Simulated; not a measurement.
Crystal: CsPbCl3.

```
CELL_PARAMETERS angstrom
5.60500 0.00000 0.00000
0.00000 5.60500 0.00000
0.00000 0.00000 5.60500
ATOMIC_POSITIONS crystal
Pb 0.50000 0.50000 0.50000
Cs 0.00000 0.00000 0.00000
Cl 0.50000 0.00000 0.50000
Cl 0.00000 0.50000 0.50000
Cl 0.50000 0.50000 0.00000
```

Base run:

* Program: an electronic-structure code
* Functional: PBEsol
* Potentials or basis: all-electron LAPW, scalar-relativistic
* Cutoff: 193 eV
* Density cutoff: 773 eV
* Basis error allowed: 0.002 eV/atom
* k mesh: 5 × 5 × 5
* Occupations: fermi-dirac, width 0.05 eV
* Spin: no spin polarisation

Its results: pressure 0.1 GPa.

Problem. The run is repeated on the same cell with these changes: functional from PBEsol to r2SCAN. What comes out?

Solution. Pressure 0.9 GPa.

Not every run made on this cell is shown here.

Wall times with 5 atoms in the input: PBEsol band structure, 8.2 s; r2SCAN band structure, 11 s. They ran on 4 threads of AMD EPYC 7R13 (Zen 3). This isn't a like-for-like benchmark. The hosts were shared, and the program was a development build.
